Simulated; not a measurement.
Crystal: YbPd.

```
CELL_PARAMETERS angstrom
3.44700 0.00000 0.00000
0.00000 3.44700 0.00000
0.00000 0.00000 3.44700
ATOMIC_POSITIONS crystal
Yb 0.50000 0.50000 0.50000
Pd 0.00000 0.00000 0.00000
```

Alike in all runs: program unnamed; functional PBE; potentials or basis built-in PAW; cutoff 420 eV (not typed: the program's choice for these potentials); k mesh 7 × 7 × 7; occupations fermi-dirac, width 0.05 eV.

Starts and where they ended:

```csv
start,free energy over the lowest (meV/atom),net moment (μB),site or absolute moments (μB),gap
"collinear spin, ferromagnetic start of up to 2 μB; fixed moment 2",547.2,2.00,Yb +0.88; Pd +0.50,-
"collinear spin, ferromagnetic start of up to 1.2 μB; fixed moment 1.2",157.6,1.20,Yb +0.61; Pd +0.27,-
"collinear spin, ferromagnetic start of up to 1 μB; fixed moment 1",107.3,1.00,Yb +0.53; Pd +0.22,-
"collinear spin, ferromagnetic start of up to 0.8 μB; fixed moment 0.8",65.3,0.80,Yb +0.46; Pd +0.17,-
"collinear spin, ferromagnetic start of up to 1.5 μB; fixed moment 1.5",276.7,1.50,Yb +0.71; Pd +0.35,-
"collinear spin, program default start; fixed moment 0",0.0,0.00,-,-
"collinear spin, ferromagnetic start of up to 0.2 μB; fixed moment 0.2",1.4,0.20,Yb +0.17; Pd +0.02,-
"collinear spin, ferromagnetic start of up to 0.5 μB; fixed moment 0.5",18.5,0.50,Yb +0.33; Pd +0.09,-
```

All polarised runs hold their moment fixed, so the table maps the energy against it. A still lower state may exist.

Caveats: spin-orbit coupling is left out, which moves the levels of the heavy elements; the total moment is fixed, so each spin has its own Fermi level; without U or exact exchange the f levels are misplaced, which can close gaps and shift moments and volumes.

Cost: 8 timed runs behind this (PBE single point; inputs of 2 atoms) needed 1.6 to 3.5 s of wall time each (median 2.4 s), on 2 threads of Arm Neoverse V1. Launch command: `dft run input.yaml --threads 2 --pin off --max-ram 5632MiB --backend cpu --events-out ev --progress --plain --runs-dir out`. The hosts were shared, so the times are rough. The program was a development build.
